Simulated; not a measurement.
# SnPbO$_{3}$: computed properties

Method: DFT PBE, scalar-relativistic, plane waves, PAW.

Settings: cutoff 420 eV, Γ-centred mesh 8×8×8 on the computed 5-atom cell, Gaussian smearing of 0.02 eV; no spin polarisation.

The structure is relaxed at this level of theory with its symmetry kept, and needn't be the ground state of this composition.

```cif
data_structure
_symmetry_space_group_name_H-M 'Pm-3m'
_symmetry_Int_Tables_number 221
_cell_length_a 4.1234
_cell_length_b 4.1234
_cell_length_c 4.1234
_cell_angle_alpha 90.000
_cell_angle_beta 90.000
_cell_angle_gamma 90.000
_cell_volume 70.11
loop_
_atom_site_label
_atom_site_type_symbol
_atom_site_symmetry_multiplicity
_atom_site_Wyckoff_symbol
_atom_site_fract_x
_atom_site_fract_y
_atom_site_fract_z
_atom_site_occupancy
Sn1 Sn 1 b 0.50000 0.50000 0.50000 1
Pb1 Pb 1 a 0.00000 0.00000 0.00000 1
O1 O 3 c 0.50000 0.50000 0.00000 1
```

(1) Formation energy from the elements' standard states (uncorrected)?

(2) Kohn–Sham band gap?

(3) Orbital (Löwdin) character of the top 1 eV of the valence band?

(4) Orbital (Löwdin) character of the lowest 1 eV of the conduction band?

(5) Bulk modulus?

(6) Its pressure derivative?

(7) Bader charge by site (e)?

Spin-orbit coupling is left out, which matters for the bands of heavy elements.

## Answers

(1) -1.315 eV/atom.

(2) 1.04 eV.

(3) O 2p 92 %.

(4) Sn 5s 61 %, O 2s 20 %, O 2p 11 %.

(5) 145 GPa.

(6) 4.9.

(7) Sn (1 in the cell) 2.50, Pb (1 in the cell) 1.35, O (3 in the cell) -1.28.

It was relaxed from a Materials Project cell. Kohn–Sham gaps at this level usually fall short of measured ones. Löwdin shares on free-atom orbitals overweight diffuse shells in the empty bands.

Wall times with 5 atoms in the input, where recorded: PBE cell relaxation, 24 s; PBE single point, 68 s. They ran on one thread of Intel Xeon Platinum 8175M (Skylake/Cascade Lake). Launch command: `dft run input.yaml --threads 1 --pin off --max-ram 2560MiB --backend cpu --events-out ev --progress --plain --runs-dir out`. The times give a sense of scale, and aren't a controlled comparison. The hosts were shared, so the times are rough. The program was a development build.
